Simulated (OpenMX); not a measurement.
ZrO2:

```xyz
6
Lattice="-2.0076 2.0076 5.3459 2.0076 -2.0076 5.3459 2.0076 2.0076 -5.3459" Properties=species:S:1:pos:R:3 pbc="T T T"
Zr    0.0000    2.0076    2.6729
Zr    0.0000    0.0000    0.0000
O     0.0000    2.0076    0.5174
O     0.0000    2.0076    4.8285
O     0.0000    0.0000    2.1555
O     0.0000    0.0000    8.5362
```

Measurements of this composition are mostly on another form, of space group No. 14.

- Program: OpenMX 3.8.5
- Task: single point
- Functional: PBE
- Potentials or basis: OpenMX 2013 PBE set, Zr7.0-s3p2d2, O6.0-s2p2d1, grid cutoff 400 Ry
- k mesh: 9 × 9 × 9
- Occupations: fermi-dirac, width 0.05 eV
- Spin: no spin polarisation

On this cell: pressure 5.7 GPa; largest force 0.148 eV/Å; band gap on the k mesh 3.51 eV, indirect (least direct gap 3.68 eV).

The same run follows on a disturbed copy (atoms moved at random, drawn with an rms of 0.05 Å):

```
Zr O
1.0
    -2.00760    2.00760    5.34589
     2.00760   -2.00760    5.34589
     2.00760    2.00760   -5.34589
Zr O
2 4
Direct
  0.74483 0.24183 0.48461
  0.99964 0.98820 0.98500
  0.55669 0.06077 0.51832
  0.95304 0.45407 0.50770
  0.20559 0.20741 0.01130
  0.78272 0.80051 0.99362
```

Question: What does the disturbed cell give?

Answer: The energy moves by +15.3 meV/atom; pressure 6.4 GPa; largest force 0.927 eV/Å; band gap on the k mesh 3.60 eV, indirect (least direct gap 3.76 eV).

Forces on the atoms (eV/Å):
```
Zr   0.730  0.407 -0.401
Zr   0.785  0.340 -0.243
O   -0.186 -0.466 -0.429
O   -0.530  0.059  0.411
O   -0.169 -0.466  0.195
O   -0.656  0.115  0.460
```

Caveats: an odd mesh through Γ misses points on the zone boundary, where band edges often lie; the basis of atomic orbitals isn't converged, which shifts pressures, moduli and gaps.

Time and hardware: of two timed runs behind this (PBE single point; inputs of 6 atoms), the shorter took 6.9 min of wall time and the longer 8.3 min, on one thread of Intel Xeon Platinum 8259CL (Skylake/Cascade Lake). Launch command: `openmx ZrO2.dat -nt 1 > ZrO2.std`. The hosts were shared with other jobs, which can slow a run.
